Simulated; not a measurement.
**KF: what changed settings do**

All trials start from this input:

```yaml
crystal:
  lattice:
    - [0.0, 2.654413405, 2.654413405]
    - [2.654413405, 0.0, 2.654413405]
    - [2.654413405, 2.654413405, 0.0]
  atoms:
    - { symbol: K, position: [0.0, 0.0, 0.0] }
    - { symbol: F, position: [0.5, 0.5, 0.5] }
basis:
  ecutwfc: 420
kpoints:
  mp_grid: { grid: [6, 6, 6] }
hamiltonian:
  xc: pbe
scf:
  occupations: { method: gaussian, width: 0.1 }
output:
  forces: true
  stress: true
  eigenvalues: true
```

Command:

```bash
dft run input.yaml --threads 1 --pin off --max-ram 1331MiB --backend cpu --events-out ev --progress --plain --runs-dir out
```

The run converges in 7 SCF iterations on 16 irreducible k-points: pressure 2.11 GPa, gap on the sampled k-points 6.29 eV.

Settings here are deliberately varied, not converged. Each trial's input is given as a difference from the reference's; energies are extrapolated to zero smearing where there is one, and pressure is positive in compression.

Trial 1:

```diff
 scf:
-  occupations: { method: gaussian, width: 0.1 }
+  occupations: { method: tetrahedron_uncorrected }
 output:
+  populations: true
```

What happens?

The run converges in 7 SCF iterations on 16 irreducible k-points: the reference's energy to 0.01 meV per atom, pressure 2.11 GPa, gap on the sampled k-points 6.29 eV. It warns that the printed bands weren't solved further after the SCF.

Trial 2:

```diff
 hamiltonian:
+  hubbard: { sites: [{ species: F, l: p, u_eff: 7.5 }], projectors: atomic }
 scf:
-  occupations: { method: gaussian, width: 0.1 }
+  occupations: { method: tetrahedron }
```

How does this run end?

The run converges in 7 SCF iterations on 16 irreducible k-points: pressure 1.97 GPa, gap on the sampled k-points 9.29 eV. It warns that the printed bands weren't solved further after the SCF; that forces and stress under tetrahedra may miss the energy's slope. Under a U the state reached may not be the lowest.

Trial 3:

```diff
 hamiltonian:
-  xc: pbe
+  xc: lda
 scf:
-  occupations: { method: gaussian, width: 0.1 }
+  occupations: { method: tetrahedron_uncorrected }
+  eigensolver: { real_solve: false }
+  convergence: { dr2_threshold: "1e-13 eV" }
+  max_iter: 80
```

How does this run end?

The run converges in 9 SCF iterations on 16 irreducible k-points: pressure -2.98 GPa, gap on the sampled k-points 5.91 eV. It warns that the printed bands weren't solved further after the SCF.

Trial 4:

```diff
 basis:
-  ecutwfc: 420
+  ecutwfc: "13 Ha"
 kpoints:
-  mp_grid: { grid: [6, 6, 6] }
+  mp_grid: { kspacing: 0.46 }
 scf:
-  occupations: { method: gaussian, width: 0.1 }
+  occupations: { method: tetrahedron, width: 0.05 }
+  max_iter: 88
+accuracy: medium
+magnetization:
+  spin_polarized: true
+  initial_magnetization: 2.0
+  spin_locking: { lock_magnetization: hard }
```

How does this run end?

The run converges in 10 SCF iterations on 10 irreducible k-points: energy 4.80 eV per atom above the reference, pressure 17.51 GPa, cell moment 2.00 μB. It warns that the printed bands weren't solved further after the SCF; that the cutoff lies under the recommended one, 420 eV for these potentials; that the smearing width isn't read; that the state wasn't tested for a lower one; that the SCF threshold is loose for the stress; that forces and stress under tetrahedra may miss the energy's slope.

Trial 5:

```diff
 kpoints:
-  mp_grid: { grid: [6, 6, 6] }
+  mp_grid: { grid: [6, 6, 7] }
```

How does this run end?

The run converges in 7 SCF iterations on 76 irreducible k-points: energy 0.03 meV per atom below the reference, pressure 2.11 GPa, gap on the sampled k-points 6.29 eV. It warns that the mesh lowers the symmetry.

Trial 6:

```diff
 basis:
-  ecutwfc: 420
+  ecutwfc: "13 Ha"
+  ecutrho_ratio: 8
 kpoints:
-  mp_grid: { grid: [6, 6, 6] }
+  mp_grid: { kspacing: 1.0 }
 hamiltonian:
+  hubbard: { sites: [{ species: F, l: p, u_eff: 5.8 }] }
 scf:
-  occupations: { method: gaussian, width: 0.1 }
+  occupations: { method: fixed }
```

What does the program give?

The run converges in 7 SCF iterations on 4 irreducible k-points: pressure 1.75 GPa, gap on the sampled k-points 8.59 eV. It warns that the cutoff lies under the recommended one, 420 eV for these potentials.

Trial 7:

```diff
 basis:
-  ecutwfc: 420
+  ecutwfc: 500
 kpoints:
-  mp_grid: { grid: [6, 6, 6] }
+  mp_grid: { grid: [2, 2, 2] }
 hamiltonian:
-  xc: pbe
+  xc: r2scan
 scf:
-  occupations: { method: gaussian, width: 0.1 }
+  occupations: { method: tetrahedron }
```

How does this run end?

The run converges in 6 SCF iterations on 3 irreducible k-points: pressure 0.28 GPa, gap on the sampled k-points 6.91 eV. It warns that the printed bands weren't solved further after the SCF; that forces and stress under tetrahedra may miss the energy's slope.

Trial 8:

```diff
 crystal:
   atoms:
-    - { symbol: K, position: [0.0, 0.0, 0.0] }
+    - { symbol: K, position: [0.0, 0.0, 0.0], spin: -0.1 }
 basis:
-  ecutwfc: 420
+  ecutwfc: "44 Ry"
+  ecutrho_ratio: 2
 kpoints:
-  mp_grid: { grid: [6, 6, 6] }
+  mp_grid: { grid: [4, 4, 4] }
 scf:
+  lower_state_search: "off"
+  max_iter: 68
 output:
+  populations: true
+magnetization:
+  spin_polarized: true
+accuracy: high
```

What does the program give?

The run converges in 11 SCF iterations on 8 irreducible k-points: energy 2.38 meV per atom below the reference, pressure 2.10 GPa, gap on the sampled k-points 6.29 eV, cell moment 0.00 μB. It warns that the density cutoff lies under the recommended one; that the starting moments were lost.

Trial 9 (volume scaled):

```diff
 crystal:
   lattice:
-    - [0.0, 2.654413405, 2.654413405]
-    - [2.654413405, 0.0, 2.654413405]
-    - [2.654413405, 2.654413405, 0.0]
+    - [0.0, 2.7890388146, 2.7890388146]
+    - [2.7890388146, 0.0, 2.7890388146]
+    - [2.7890388146, 2.7890388146, 0.0]
 basis:
+  ecutrho_ratio: 5
```

How does this run end?

The run converges in 7 SCF iterations on 16 irreducible k-points: energy 4.67 meV per atom above the reference, pressure -2.02 GPa, gap on the sampled k-points 5.55 eV.

Trial 10:

```diff
-basis:
-  ecutwfc: 420
+basis: {}
 hamiltonian:
+  pseudopotentials: { kind: nc }
 scf:
+  lower_state_search: "off"
```

What happens?

The run converges in 9 SCF iterations on 16 irreducible k-points: at 1320 eV, the cutoff that these potentials take when none is typed, pressure 2.10 GPa, gap on the sampled k-points 6.28 eV.

Trial 11:

```diff
 kpoints:
-  mp_grid: { grid: [6, 6, 6] }
+  mp_grid: { grid: [4, 1, 6] }
 hamiltonian:
-  xc: pbe
+  xc: lda
```

What happens?

The run converges in 6 SCF iterations on 14 irreducible k-points: pressure -0.91 GPa, gap on the sampled k-points 5.81 eV. It warns that the mesh lowers the symmetry.

Trial 12:

```diff
 crystal:
   atoms:
-    - { symbol: K, position: [0.0, 0.0, 0.0] }
-    - { symbol: F, position: [0.5, 0.5, 0.5] }
+    - { symbol: K, position: [0.936, 0.515, 0.522] }
+    - { symbol: F, position: [1.436, 1.015, 1.022] }
 basis:
-  ecutwfc: 420
+  ecutwfc: 330
 kpoints:
-  mp_grid: { grid: [6, 6, 6] }
+  mp_grid: { kspacing: 0.74 }
 hamiltonian:
+  dispersion: true
 scf:
+  mixing: { beta: 0.064, ndim: 4, preconditioner: local_kerker }
+  initial_density: { chi_scale: 0, normalization: atom }
+  self_checks: high
+  max_iter: 74
+magnetization:
+  spin_polarized: true
+  initial_magnetization: 6.0
```

What does the program give?

The program refuses the input:

```text
Error: YAML parse error: error: line 15 column 15: hamiltonian.dispersion: expected `none`, `rvv10`, `d3bj`, `d3bjatm`, `d4` or a map `{method: …, s8: …, a1: …, a2_bohr: …}` (numbers without units, a2 in bohr) or `{method: …, functional: …}`, got a boolean
```

Next try, with these keys changed back:

```diff
 hamiltonian:
-  dispersion: true
```

The run converges in 23 SCF iterations on 4 irreducible k-points: energy 116 meV per atom above the reference, pressure 2.09 GPa, gap on the sampled k-points 6.30 eV, cell moment 0.00 μB. It warns that the cutoff lies under the recommended one, 420 eV for these potentials; that the starting moments were lost.

Wall time of the runs with 2 atoms in the input, where recorded: PBE+U single point (2 runs), 2.8 to 3.5 s each; LDA single point (2 runs), 2.3 to 5.1 s each; PBE single point (8 runs), 1.2 to 7.5 s each; r2SCAN single point, 5.5 s. They ran on one thread of Arm Neoverse N1 (where recorded). The times give a sense of scale, and aren't a controlled comparison. Some hosts were shared, and the program was a development build.
